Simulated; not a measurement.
# Al2O3: the band gap up the ladder of functionals

The task here is to estimate one member of a computed series from the others.

Program: an electronic-structure code. PAW datasets, plane waves. (Simulation; spin polarisation is off.)

### The system as given

The cell was relaxed beforehand with r2SCAN.

It is trigonal, R-3 (No. 148); a = 4.802 Å, c = 13.405 Å in the conventional setting, 8.92 Å³ an atom. Near Al stand 6 O at 1.91 Å; near Al stand 6 O at 1.92 Å; near Al stand 6 O at 1.83–2.00 Å; near O stand 4 Al at 1.83–2.00 Å.

Coordinates:

```cif
data_structure
_symmetry_space_group_name_H-M 'R-3:H'
_symmetry_Int_Tables_number 148
_cell_length_a 4.8017
_cell_length_b 4.8017
_cell_length_c 13.4046
_cell_angle_alpha 90.000
_cell_angle_beta 90.000
_cell_angle_gamma 120.000
_cell_volume 267.66
loop_
_atom_site_label
_atom_site_type_symbol
_atom_site_symmetry_multiplicity
_atom_site_Wyckoff_symbol
_atom_site_fract_x
_atom_site_fract_y
_atom_site_fract_z
_atom_site_occupancy
Al1 Al 3 a 0.00000 0.00000 0.00000 1
Al2 Al 3 b 0.33333 0.66667 0.16667 1
Al3 Al 6 c 0.66667 0.33333 0.02659 1
O1 O 18 f 0.32141 0.35425 0.07485 1
```

The first run:

Contents of input.yaml:

```yaml
crystal:
  lattice:
    - [2.4008570758, 1.386135479, 4.4681866743]
    - [-2.4008570758, 1.386135479, 4.4681866743]
    - [0.0, -2.772270958, 4.4681866743]
  atoms:
    - { symbol: Al, position: [0.0, 0.0, 0.0] }
    - { symbol: Al, position: [0.5, 0.5, 0.5] }
    - { symbol: Al, position: [0.6932528227, 0.6932528227, 0.6932528227] }
    - { symbol: Al, position: [0.3067471773, 0.3067471773, 0.3067471773] }
    - { symbol: O, position: [0.396256338, 0.1076872238, 0.7205942986] }
    - { symbol: O, position: [0.8923127762, 0.2794057014, 0.603743662] }
    - { symbol: O, position: [0.2794057014, 0.603743662, 0.8923127762] }
    - { symbol: O, position: [0.7205942986, 0.396256338, 0.1076872238] }
    - { symbol: O, position: [0.1076872238, 0.7205942986, 0.396256338] }
    - { symbol: O, position: [0.603743662, 0.8923127762, 0.2794057014] }
kpoints:
  mp_grid: { grid: [6, 6, 6] }
  band_path:
    path:
      - [[0.0, 0.0, 0.0], [-0.5, -0.5, -0.5], [-0.5, -0.2308256513064, -0.7691743486936]]
      - [[-0.2308256513064, 0.2308256513064, -0.5], [6.354972033449e-18, 6.354972033449e-18, -0.5], [0.0, 0.0, 0.0], [-1.049007951552e-16, 0.3654128256532, -0.3654128256532]]
      - [[-0.3654128256532, 8.338893698831e-17, -0.6345871743468], [-0.5, 8.338893698831e-17, -0.5], [0.0, 0.0, 0.0]]
    npoints: 10
hamiltonian:
  xc: pbe
scf:
  occupations: { method: fermi_dirac, width: 0.02 }
  n_extra_bands: 6
output:
  forces: true
  stress: true
  eigenvalues: true
```

Launch:

```bash
> dft run input.yaml --threads 4 --pin off --max-ram 6451MiB --backend cpu --events-out ev --progress --plain --runs-dir out
```

Among the steps run: PBE band path; r2SCAN; HSE06; Single point with PBE0.

One table of the session follows, with a row left open; its other results are not shown here.

| level | gap (eV) |
| --- | --- |
| PBE | ? |
| r2SCAN | 6.89 |
| HSE06 | 7.88 |
| PBE0 | 8.63 |

**Question.** Estimate the row for PBE.

**Answer.** gap (eV): 6.03. In the column «gap (eV)» it is the lowest.

Meshes: PBE 6×6×6, r2SCAN 6×6×6, HSE06 4×4×4, PBE0 4×4×4

What this shows: PBE gives the least gap, 6.03 eV, and PBE0 the largest, 8.63 eV. PBE reaches 76 % of the HSE06 value, and r2SCAN 87 %. PBE0 lies 0.75 eV above HSE06, which differs from it by screening the long-range exchange.

Caveats from the session: Warnings in the runs' records: stress scf threshold loose, stress exchange threshold loose.

Wall times with 10 atoms in the input: PBE band structure, 3.5 s; r2SCAN single point, 6.4 s; PBE0 single point, 53 s; HSE06 single point, 65 s. They ran on 4 threads of Arm Neoverse V2. Each time covers all that its run computed. The hosts were shared with other jobs. The program was a development build.
